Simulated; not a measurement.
**How close the functionals come: band gaps of HfS2, ZrS2, ZrSe2, Cs3Bi2Br9, SnSe2**

Measured band gaps (eV) to be reproduced:
- HfS2 (P-3m1): 1.96 eV (fundamental indirect gap, quoted from earlier experiment; Literature value; other experiments cited in the same table give 1.80 and 1.87 eV; quoted in “Stress-Tuned Optical Transitions in Layered 1T-MX2 (M= Hf, Zr, Sn; X= S, Se) Crystals”, 2022, arxiv:2210.12074)
- ZrS2 (CdI2 type): 1.68 eV (fundamental indirect gap, quoted from earlier experiment; Literature value; other experiments cited in the same table give 1.70 and 1.78 eV; quoted in “Stress-Tuned Optical Transitions in Layered 1T-MX2 (M= Hf, Zr, Sn; X= S, Se) Crystals”, 2022, arxiv:2210.12074)
- ZrSe2 (CdI2 type): 1.2 eV (fundamental indirect gap, quoted from earlier experiment; Literature value; other experiments cited in the same table give 1.10 and 1.18 eV; quoted in “Stress-Tuned Optical Transitions in Layered 1T-MX2 (M= Hf, Zr, Sn; X= S, Se) Crystals”, 2022, arxiv:2210.12074)
- Cs3Bi2Br9 (P-3m1): 2.6 eV (direct gap from Tauc plot; UV-vis diffuse reflectance, Tauc plot; powder; Tauc extrapolation assuming a direct gap; absorption edge of Cs3Bi2Br9 is strongly excitonic, so not necessarily the quasiparticle gap; “Cs3Bi2Br9/g-C3N4 Direct Z-Scheme Heterojunction for Enhanced Photocatalytic Reduction of CO2 to CO”, 2023, pmc:10601477)
- SnSe2 (CdI2 type): about 1 eV (indirect gap from optical absorption (approximate); optical absorption; rounded literature value quoted in the introduction; quoted in “Lateral heterostructures formed by thermally converting n-type SnSe2 to p-type SnSe”, 2018, arxiv:1804.01202)

5 solids were computed with a PAW code, on cells relaxed with r2SCAN or r2SCAN+rVV10, without spin polarisation, hybrids on coarser meshes. Calculated gaps are the least gap on the relaxed cell, static and at 0 K; measured ones hold zero-point and thermal shifts (optical ones also the exciton binding). No level includes spin-orbit coupling. One measured value is taken for each solid; reports scatter. For each solid the report nearest the middle of those found is taken. Spin-orbit coupling matters for Cs3Bi2Br9. Reports on nanostructured, strained or doped samples and emission or transport gaps aren't used.

| solid | LDA | r2SCAN | HSE06 | PBE0 | measured |
| --- | --- | --- | --- | --- | --- |
| HfS2 (P-3m1) | 0.87 | 1.34 | 1.85 | 2.54 | 1.96 |
| ZrS2 (CdI2 type) | 0.76 | 1.18 | 1.67 | 2.35 | 1.68 |
| ZrSe2 (CdI2 type) | 0.22 | 0.61 | 0.95 | 1.60 | 1.2 |
| Cs3Bi2Br9 (P-3m1) | – | 2.88 | 3.23 | 3.88 | 2.6 |
| SnSe2 (CdI2 type) | 0.48 | 0.92 | 1.30 | 1.95 | 1 |

Mean signed and mean absolute error: LDA -0.88 and 0.88 eV (over 4 solids); r2SCAN -0.30 and 0.41 eV; HSE06 +0.11 and 0.26 eV; PBE0 +0.78 and 0.78 eV. Of the levels run on all these solids HSE06 comes closest and PBE0 is farthest; the set is small. The largest miss of HSE06 is Cs3Bi2Br9 (P-3m1) (+0.63 eV).

Spin-orbit coupling is left out; in compounds of Pb, Bi, Tl or Hg it can lower a gap by up to about 1 eV, split its edges or invert the bands.

The meshes of the hybrids are coarse, so their gaps aren't converged to the digits shown.

Cost: 38 timed runs behind this (inputs of 3 to 14 atoms) took 1.6 s to 2.8 min of wall time each (median 28 s), on 2 to 4 threads of AMD EPYC 7R13 (Zen 3) or Arm Neoverse V1, plus one NVIDIA H100 GPU for 6 of the runs. Among them: LDA single point (4 runs, 3 atoms), 1.6 to 4.1 s each on 2 to 4 threads; PBE band structure (5 runs, 3 to 14 atoms), 1.8 to 21 s each on 2 to 4 threads, plus one NVIDIA H100 GPU for one of the runs; PBE relaxation (14 atoms), 27 s on one NVIDIA H100 GPU, with 2 threads; r2SCAN relaxation (14 atoms), 29 s on one NVIDIA H100 GPU, with 2 threads; HSE06 single point (5 runs, 3 to 14 atoms), 52 s to 2 min each on 2 to 4 threads, plus one NVIDIA H100 GPU for one of the runs; PBE0 single point (5 runs, 3 to 14 atoms), 53 s to 2.1 min each on 2 to 4 threads, plus one NVIDIA H100 GPU for one of the runs. Each time covers all that its run computed. The hosts were shared, and the program was a development build.
